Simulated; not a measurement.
The system is Ti2Te2P.

```
CELL_PARAMETERS angstrom
1.82518 1.05377 9.94446
-1.82518 1.05377 9.94446
0.00000 -2.10754 9.94446
ATOMIC_POSITIONS crystal
Te 0.77175 0.77175 0.77175
Te 0.22825 0.22825 0.22825
Ti 0.37784 0.37784 0.37784
Ti 0.62216 0.62216 0.62216
P 0.00000 0.00000 0.00000
```

The cell is a database's computed one.

Base run:

- Program: an electronic-structure code
- Functional: PBEsol
- Potentials or basis: built-in PAW
- Cutoff: 420 eV (not typed: the program's choice for these potentials)
- k mesh: 6 × 6 × 6
- Occupations: fermi-dirac, width 0.05 eV
- Spin: no spin polarisation
- Hubbard terms: Ti d U = 5 eV

Its results: band gap on the k mesh none (metal or under the smearing width); pressure 0.8 GPa; largest force 0.214 eV/Å.

After a change of settings the same cell gave: band gap on the k mesh none (metal or under the smearing width); pressure -3.1 GPa; largest force 0.193 eV/Å. Which change was it?
A. functional from PBEsol to PBE; hubbard terms from Ti d U = 5 eV to none; hubbard projectors from ortho-atomic (the default) to none
B. hubbard terms from Ti d U = 5 eV to none; hubbard projectors from ortho-atomic (the default) to none
C. hubbard terms from Ti d U = 5 eV to Ti d U = 4 eV

B.

Caveats: the PAW data sets come from PBE, with cores solved anew for the run's functional, which leaves a small shift of forces and pressure; U without spin polarisation on a metal has little footing (some runs); the U is typed as a test and isn't derived for this compound (some runs).

Wall times with 5 atoms in the input: PBEsol single point, 6.7 s; PBE single point, 6.8 s; PBEsol+U single point (6 runs), 8.7 to 14 s each. They ran on 2 threads of Arm Neoverse V1. Launch command: `dft run input.yaml --threads 2 --pin off --max-ram 5632MiB --backend cpu --events-out ev --progress --plain --runs-dir out`. The times give a sense of scale, and aren't a controlled comparison. The hosts were shared, so the times are rough. The program was a development build.
